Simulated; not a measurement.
## A sublattice moved along a line in BePd

These are results of an electronic-structure code, DFT PBEsol, scalar-relativistic, plane waves, PAW, not measurements. The runs took a 420 eV cutoff, a Γ-centred 16×16×16 mesh and Gaussian smearing (0.15 eV). No spin polarisation. Energies are free energies at this smearing, counted from the undisturbed cell; pressure is positive in compression.

Zero of the scan (as given, not relaxed at this level; it stands at -3.0 GPa, and it needn't be the usual structure):

```yaml
crystal:
  lattice:
    - [2.81300, 0.00000, 0.00000]
    - [0.00000, 2.81300, 0.00000]
    - [0.00000, 0.00000, 2.81300]
  atoms:
    - { symbol: Be, position: [0.00000, 0.00000, 0.00000] }
    - { symbol: Pd, position: [0.50000, 0.50000, 0.50000] }
```

Every Pd atom is moved by x along the Cartesian unit vector (-0.577, -0.577, -0.577); the cell and all other atoms stay fixed. The cell is metallic on the mesh throughout.

```
  x (Å)  ΔE (meV/cell)
-0.2000           86.7
-0.1000           20.8
 0.0000            0.0
 0.0250            1.3
 0.0500            5.2
 0.0750           11.6
 0.1250           32.8
 0.1500           47.6
 0.1750           65.5
```

By symmetry 0.2000 repeats -0.2000, -0.1500 repeats 0.1500, 0.1000 repeats -0.1000, -0.0500 repeats 0.0500 in energy, with the opposite slope along the path.

Cost: 9 of the runs behind this (PBEsol single point; inputs of 2 atoms) needed 2.8 to 13 s of wall time each (median 9 s), on one thread of Arm Neoverse V2. Launch command: `dft run input.yaml --threads 1 --pin off --max-ram 2560MiB --backend cpu --events-out ev --progress --plain --runs-dir out`. The hosts were shared with other jobs. The program was a development build.
